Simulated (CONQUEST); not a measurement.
The system is Cu2O (Cuprite).

```
Cu O
1.0
     4.26000    0.00000    0.00000
     0.00000    4.26000    0.00000
     0.00000    0.00000    4.26000
Cu O
4 2
Direct
  0.75000 0.25000 0.25000
  0.25000 0.75000 0.25000
  0.75000 0.75000 0.75000
  0.25000 0.25000 0.75000
  0.50000 0.50000 0.50000
  0.00000 0.00000 0.00000
```

```yaml
Program: CONQUEST 1.3
Task: single point
Functional: PBE
Potentials_or_basis: PseudoDojo NC PBE, DZP, grid cutoff 150 Ha
k_mesh: 6 × 6 × 6
Occupations: fermi-dirac, width 0.05 eV
Spin: no spin polarisation
```

On this cell: pressure 5.3 GPa; largest force zero by symmetry; band gap on the k mesh 0.52 eV, direct.

The same run follows on a disturbed copy (atoms moved at random, drawn with an rms of 0.05 Å):

```xyz
6
Lattice="4.2600 0.0000 0.0000 0.0000 4.2600 0.0000 0.0000 0.0000 4.2600" Properties=species:S:1:pos:R:3 pbc="T T T"
Cu    3.1569    1.0158    1.0686
Cu    1.0081    3.1773    1.0654
Cu    3.2195    3.2143    3.2189
Cu    1.0591    1.0856    3.1725
O     2.1498    2.1641    2.1438
O     4.2586    0.0107    0.0054
```

Task: What changes?

Result: The energy moves by +5.1 meV/atom; pressure 5.4 GPa; largest force 0.626 eV/Å; band gap on the k mesh 0.52 eV, direct.

Forces on the atoms (eV/Å):
```
Cu  -0.214  0.407  0.298
Cu   0.453 -0.264  0.341
Cu  -0.283 -0.261 -0.308
Cu  -0.064 -0.060  0.145
O   -0.134 -0.131 -0.316
O    0.260  0.329 -0.152
```

Stress tensor (GPa, compression positive):
```
5.38 0.30 0.78
0.30 5.42 0.69
0.78 0.69 5.40
```

Caveats: the basis of atomic orbitals isn't converged, which shifts pressures, moduli and gaps.

A k mesh can miss the band edges.

Of two timed runs behind this (PBE single point), the shorter took 80 s of wall time and the longer 1.7 min, on one thread of AMD EPYC 9R45 (Zen 5). Launch command: `Conquest`. The hosts were shared with other jobs, which can slow a run.
